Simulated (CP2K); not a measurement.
# NiO2 (P6_3/mmc) in CP2K: a series of runs, part 2 of 2

CP2K 2026.2. Earlier steps stand in the parts before.

### Step 4. Band structure, r2SCAN, collinear spin, ferromagnetic start

nio2_bands.inp reads:

```
&GLOBAL
  PROJECT nio2_bands
  RUN_TYPE ENERGY_FORCE
  PRINT_LEVEL LOW
&END GLOBAL
&FORCE_EVAL
  METHOD QS
  STRESS_TENSOR ANALYTICAL
  &DFT
    BASIS_SET_FILE_NAME BASIS_MOLOPT_UCL
    BASIS_SET_FILE_NAME BASIS_MOLOPT_UZH
    POTENTIAL_FILE_NAME POTENTIAL_UZH
    UKS T
    MULTIPLICITY 3
    &MGRID
      CUTOFF 850
      REL_CUTOFF 60
      NGRIDS 4
    &END MGRID
    &QS
      METHOD GPW
      EPS_DEFAULT 1.0E-10
    &END QS
    &KPOINTS
      SCHEME MONKHORST-PACK 10 10 3
      GAMMA_CENTERED T
      SYMMETRY T
      SYMMETRY_BACKEND SPGLIB
    &END KPOINTS
    &SCF
      SCF_GUESS ATOMIC
      EPS_SCF 1.0E-6
      MAX_SCF 150
      ADDED_MOS 24 26
      CHOLESKY OFF
      EPS_EIGVAL 1.0E-7
      &DIAGONALIZATION ON
        ALGORITHM STANDARD
      &END DIAGONALIZATION
      &MIXING ON
        METHOD PULAY_MIXING
        ALPHA 0.4
        BETA 1.5
        NBUFFER 6
      &END MIXING
      &SMEAR ON
        METHOD FERMI_DIRAC
        ELECTRONIC_TEMPERATURE 116.05
      &END SMEAR
    &END SCF
    &XC
      &XC_FUNCTIONAL
        &MGGA_X_R2SCAN
        &END MGGA_X_R2SCAN
        &MGGA_C_R2SCAN
        &END MGGA_C_R2SCAN
      &END XC_FUNCTIONAL
    &END XC
    &PRINT
      &KPOINTS ON
      &END KPOINTS
      &MULLIKEN ON
      &END MULLIKEN
      &MO ON
        ENERGIES T
        OCCUPATION_NUMBERS T
        &EACH
          QS_SCF 0
        &END EACH
        ADD_LAST NUMERIC
      &END MO
      &BAND_STRUCTURE
        FILE_NAME bands.bs
        ADDED_MOS 6
        &KPOINT_SET
          UNITS B_VECTOR
          NPOINTS 8
          SPECIAL_POINT GAMMA 0.00000000 0.00000000 0.00000000
          SPECIAL_POINT M 0.50000000 0.00000000 0.00000000
          SPECIAL_POINT K 0.33333333 0.33333333 0.00000000
          SPECIAL_POINT GAMMA 0.00000000 0.00000000 0.00000000
          SPECIAL_POINT A 0.00000000 0.00000000 0.50000000
          SPECIAL_POINT L 0.50000000 0.00000000 0.50000000
          SPECIAL_POINT H 0.33333333 0.33333333 0.50000000
          SPECIAL_POINT A 0.00000000 0.00000000 0.50000000
        &END KPOINT_SET
        &KPOINT_SET
          UNITS B_VECTOR
          NPOINTS 8
          SPECIAL_POINT L 0.50000000 0.00000000 0.50000000
          SPECIAL_POINT M 0.50000000 0.00000000 0.00000000
        &END KPOINT_SET
        &KPOINT_SET
          UNITS B_VECTOR
          NPOINTS 8
          SPECIAL_POINT K 0.33333333 0.33333333 0.00000000
          SPECIAL_POINT H 0.33333333 0.33333333 0.50000000
        &END KPOINT_SET
      &END BAND_STRUCTURE
    &END PRINT
  &END DFT
  &SUBSYS
    &CELL
      A 2.9121517351 0.0000000000 0.0000000000
      B -1.4560758676 2.5219973823 0.0000000000
      C 0.0000000000 0.0000000000 10.5552700000
      PERIODIC XYZ
    &END CELL
    &COORD
      Ni  0.0000000000 0.0000000000 5.2776350000
      Ni  0.0000000000 0.0000000000 0.0000000000
      O   -0.0000000002 1.6813315883 6.2178878963
      O   -0.0000000002 1.6813315883 9.6150171037
      O   1.4560758677 0.8406657940 4.3373821037
      O   1.4560758677 0.8406657940 0.9402528963
    &END COORD
    &KIND Ni
      BASIS_SET TZVP-MOLOPT-SR-GTH-q18
      POTENTIAL GTH-SCAN-q18
      MAGNETIZATION 1.0
    &END KIND
    &KIND O
      BASIS_SET TZVP-MOLOPT-SCAN-GTH-q6
      POTENTIAL GTH-SCAN-q6
    &END KIND
    &PRINT
      &ATOMIC_COORDINATES ON
      &END ATOMIC_COORDINATES
      &CELL ON
      &END CELL
    &END PRINT
  &END SUBSYS
  &PRINT
    &FORCES ON
    &END FORCES
    &STRESS_TENSOR ON
    &END STRESS_TENSOR
  &END PRINT
&END FORCE_EVAL
```

Potentials or basis: POTENTIAL_UZH Ni GTH-SCAN-q18, O GTH-SCAN-q6; TZVP-MOLOPT-SR-GTH, TZVP-MOLOPT-SCAN-GTH basis.

On the command line:

```bash
$ OMP_NUM_THREADS=1 mpirun -n 3 cp2k.psmp -i nio2_bands.inp -o nio2_bands.out
```

nio2_bands.out:

```text

 CP2K| version string:                                       CP2K version 2026.2
 CP2K| Input file name                                            nio2_bands.inp

 GLOBAL| Force Environment number                                              1
 GLOBAL| Basis set file name                                    BASIS_MOLOPT_UCL
 GLOBAL| Potential file name                                       POTENTIAL_UZH
 GLOBAL| MM Potential file name                                     MM_POTENTIAL
 GLOBAL| Coordinate file name                                      __STD_INPUT__
 GLOBAL| Method name                                                        CP2K
 GLOBAL| Project name                                                 nio2_bands
 GLOBAL| Run type                                                   ENERGY_FORCE
 GLOBAL| FFT library                                                       FFTW3
 GLOBAL| Diagonalization library                                       ScaLAPACK
 GLOBAL| Cholesky decomposition library                                ScaLAPACK
 GLOBAL| DGEMM library                                                      BLAS
 GLOBAL| Direct generalized diagonalization requested                          F
[... 1101 lines left out ...]

 FORCES| Atomic forces [hartree/bohr]
 FORCES|   Atom     x               y               z               |f|
 FORCES|      1  2.91348310E-10  1.68032951E-10  2.28988506E-08   2.29013204E-08
 FORCES|      2  2.76047908E-10  1.59200746E-10 -2.32405112E-08   2.32426958E-08
 FORCES|      3  4.02439701E-08 -2.37352623E-08 -1.76988331E-02   1.76988331E-02
 FORCES|      4  4.02517184E-08 -2.37308107E-08  1.76988365E-02   1.76988365E-02
 FORCES|      5 -4.05400885E-08  2.35644784E-08  1.76988094E-02   1.76988094E-02
 FORCES|      6 -4.05323087E-08  2.35689879E-08 -1.76988123E-02   1.76988123E-02
 FORCES| Sum    -9.31249057E-12 -5.37301255E-12  5.95206974E-11
 FORCES| Total atomic force                                       6.04839248E-11

 STRESS| Analytical stress tensor [bar]
 STRESS|                        x                   y                   z
 STRESS|      x       -2.01589512290E+05  -1.05668895503E+00  -3.14572605126E-09
 STRESS|      y       -1.05668895503E+00  -2.01590669823E+05  -1.87076528847E-08
 STRESS|      z       -3.14572605126E-09  -1.87076528847E-08  -8.15254509854E+04
 STRESS| 1/3 Trace                                            -1.61568544366E+05
 STRESS| Determinant                                          -3.31307732359E+15

 STRESS| Eigenvectors and eigenvalues of the analytical stress tensor [bar]
 STRESS|                        1                   2                   3
 STRESS| Eigenvalues  -2.01591295864E+05  -2.01588886249E+05  -8.15254509854E+04
 STRESS|      x           0.509715312861      0.860343129127     -0.000000000000
 STRESS|      y           0.860343129127     -0.509715312861     -0.000000000000
 STRESS|      z           0.000000000000     -0.000000000000      1.000000000000
```

Wall time 5.1 min (3 MPI ranks of Arm Neoverse N1, shared host).

Results:

* Free energy: -10983.6586 eV
* Pressure: -16.2 GPa
* Largest force: 0.910 eV/Å
* Net moment: 0.00 μB per cell
* Absolute moment: 0.00 μB per cell
* Mulliken charges: Ni +0.67; O -0.33 e

Forces in eV/Å, atoms in the order of the input:
```
Ni   0.000  0.000  0.000
Ni   0.000  0.000  0.000
O    0.000  0.000 -0.910
O    0.000  0.000  0.910
O    0.000  0.000  0.910
O    0.000  0.000 -0.910
```

Stress tensor (GPa, compression positive):
```
-20.16   0.00   0.00
  0.00 -20.16   0.00
  0.00   0.00  -8.15
```

Caveat: Mulliken charges move with the basis; the basis of atomic orbitals isn't converged, which shifts pressures, moduli and gaps.

### Step 5. The runs side by side

```csv
level,potentials or basis,smearing,EPS_DEFAULT,NGRIDS,points a segment of the path (NPOINTS),bands added on the path,CUTOFF of the grids,pressure (GPa),moment (μB),largest force (eV/Å)
LDA,"GTH_POTENTIALS Ni GTH-PADE-q18, O GTH-PADE-q6; TZVP-MOLOPT-SR-GTH, TZVP-MOLOPT-PBE-GTH basis",fermi-dirac 0.05 eV,1.0E-9,5,10,4,600 Ry,-19.8,0.00,1.31
PBEsol,"GTH_POTENTIALS Ni GTH-PBE-q18; POTENTIAL_UZH O GTH-PBE-q6; TZVP-MOLOPT-SR-GTH, TZVP-MOLOPT-PBE-GTH basis",fermi-dirac 0.1 eV,1.0E-9,4,6,4,600 Ry,-14.2,0.00,0.94
r2SCAN,"POTENTIAL_UZH Ni GTH-SCAN-q18, O GTH-SCAN-q6; TZVP-MOLOPT-SR-GTH, TZVP-MOLOPT-SCAN-GTH basis",fermi-dirac 0.01 eV,1.0E-10,4,8,6,850 Ry,-16.2,0.00,0.91
```

Alike in all rows: task band structure; spin collinear, ferromagnetic start; cell as given; k mesh 10 × 10 × 3.

Caveats: the basis of atomic orbitals isn't converged, which shifts pressures, moduli and gaps; forces of over 1 eV/Å show positions far from the minimum, so gaps and moduli don't describe the material at rest (some runs); the potentials were made for another functional, which shifts forces and pressure (some runs).

Total energies depend on the potentials used, so only differences within one code and one set of settings carry meaning.
